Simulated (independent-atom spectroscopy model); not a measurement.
# Data sheet for Mn₃ZnC from an independent-atom model

Density 6.909 g/cm³ (from a DFT-relaxed cell); formula mass 242 g/mol; mass fractions Mn 68.0 %, Zn 27.0 %, C 5.0 %.

**Core-loss edges.** Simulated for a thin specimen: atoms × partial cross section (first Born approximation, Dirac-Hartree-Slater continuum), single scattering, no white lines or giant resonances. Listed are K, p, d and f edges from 35 to 3200 eV; where a pair is split by more than 0.35 of the window only the lower edge is given, and overlap of windows is ignored.

Conditions: 100 keV beam, collection semi-angle 50 mrad, window 100 eV.

| edge (eV) | assignment | relative intensity | cross section (b) |
| --- | --- | --- | --- |
| 47 | Mn M2,3 | 100.0 | 87600 |
| 89 | Zn M2,3 | 14.7 | 38700 |
| 284 | C K | 3.7 | 9600 |
| 639 | Mn L2,3 | 7.3 | 6370 |
| 1022 | Zn L2,3 | 0.87 | 2290 |

**X-ray optical constants.** Computed refractive index n = 1 − δ + iβ (Henke tables, independent atoms, no near-edge structure). The attenuation length counts photoabsorption alone, and no critical angle is given where β exceeds 0.3 δ.

```
hν (eV)          δ          β  attenuation length (μm)  critical angle (°)
    327  7.573e-03  2.764e-03                    0.109                   –
  524.9  2.817e-03  6.179e-04                    0.304                4.30
    974  1.071e-03  4.437e-04                    0.228                   –
   1740  4.299e-04  9.092e-05                    0.624                1.68
   2250  2.593e-04  3.595e-05                     1.22                1.30
 2984.3  1.463e-04  1.270e-05                     2.60               0.980
   5910  3.524e-05  9.983e-07                     16.7               0.481
 6403.8  2.867e-05  7.416e-07                     20.8               0.434
 9251.7  1.496e-05  1.014e-06                     10.5               0.313
12398.4  8.609e-06  5.183e-07                     15.4               0.238
```

The total electron density is 1.91 per Å³.

**Photon attenuation.** Mixture-rule values, computed from tabulated elemental coefficients (Elam et al. 2002): photoabsorption, coherent and incoherent scattering.

```
hν (keV)  μ/ρ (cm²/g)  half-value layer (mm)  photo (%)  coherent (%)  incoherent (%)
    2.57        839.2                0.00120       99.6           0.4             0.0
      10        166.0                0.00604       99.2           0.7             0.1
    11.1        126.3                0.00794       99.1           0.8             0.1
      30        8.131                  0.123       95.0           3.4             1.6
      50        1.957                  0.513       87.0           6.2             6.8
   59.54        1.229                  0.816       81.8           7.3            10.9
      80       0.5949                   1.69       68.8           9.1            22.1
    86.4       0.5011                   2.00       64.5           9.4            26.0
     300       0.1084                   9.26        6.8           4.2            88.9
     511      0.08201                   12.2        2.1           2.0            96.0
```

**Photoelectron survey.** Peak areas are calculated for a homogeneous solid (computed cross sections, dipole angular factors, TPP-2M paths, tabulated binding energies of the elements, no chemical shifts). The TPP-2M gap parameter is set to 0, which shortens the paths if the solid is an insulator. Listed are full shells bound by more than 14 eV, with kinetic energy above 150 eV and area above 1 % of the strongest (a doublet is listed only if both partners pass the cuts on binding and kinetic energy, and then whole if its stronger partner passes 1 %); Auger lines and the 2s levels of N, O and F are left out, and shallow levels are bands in real solids.

Conditions: photon energy 1486.7 eV, 54.7° between source and analyser.

```csv
binding energy (eV),assignment,relative intensity
47.2,Mn 3p,23.6
82.3,Mn 3s,11.0
88.6,Zn 3p3/2,10.2
91.4,Zn 3p1/2,5.3
139.8,Zn 3s,5.6
284.2,C 1s,4.8
638.7,Mn 2p3/2,100.0
649.9,Mn 2p1/2,51.3
769.1,Mn 2s,42.5
1021.8,Zn 2p3/2,46.4
1044.9,Zn 2p1/2,23.2
1196.2,Zn 2s,10.8
```
